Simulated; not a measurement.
Convergence test, Hf2Si

Method: DFT PBE, scalar-relativistic, plane waves, PAW.

```
Hf Si
1.0
    -3.25584    3.26711    2.58180
     3.26967   -3.30366    2.64569
     3.22887    3.27669   -2.62815
Hf Si
4 2
Direct
  0.83758 0.64776 0.50120
  0.34445 0.83546 0.18105
  0.16116 0.34470 0.49634
  0.64501 0.15856 0.80486
  0.76100 0.76283 0.01355
  0.25702 0.25213 0.99144
```

```json
{
 "plane-wave cutoff": "420 eV",
 "occupation rule": "Gaussian smearing, 0.1 eV",
 "spin treatment": "unpolarised"
}
```

The atoms stay fixed while the k-point mesh is varied. ΔE is the energy extrapolated to zero smearing, less that of the reference run (8×8×6). The cell was strained and its atoms displaced at random, so that forces don't vanish. The meshes are Γ-centred. Spin–orbit coupling is left out. Pressure is positive in compression.

Times are rough; the reference took 89 s on 1 thread of Intel(R) Xeon(R) Platinum 8488C (Sapphire Rapids) (shared host), peak memory 1.2 GiB.

(1) Tried: 1×1×1, 2×2×2, 4×4×4, 6×6×4, 8×8×6. From which k-point mesh on does the energy per atom stay within 100, 10 and 1 meV of the reference?

Results:

(1) 2×2×2 for 100 meV, 4×4×4 for 10 meV, 6×6×4 for 1 meV. The reference itself isn't shown to be converged. At 4×4×4, where the energy is within 10 meV, force components still miss by up to 0.061 eV/Å, where the largest force is 1.096 eV/Å.

```csv
mesh,ΔE (meV/atom),P (GPa),largest change of a force component (eV/Å),irreducible points,wall time (s)
1×1×1,-176,1.30,1.367,1,0.93
2×2×2,48.5,1.84,0.185,8,2.5
4×4×4,-4.03,2.08,0.061,36,15
6×6×4,-0.78,2.17,0.019,76,33
8×8×6,0.00,2.17,0.000,196,89
```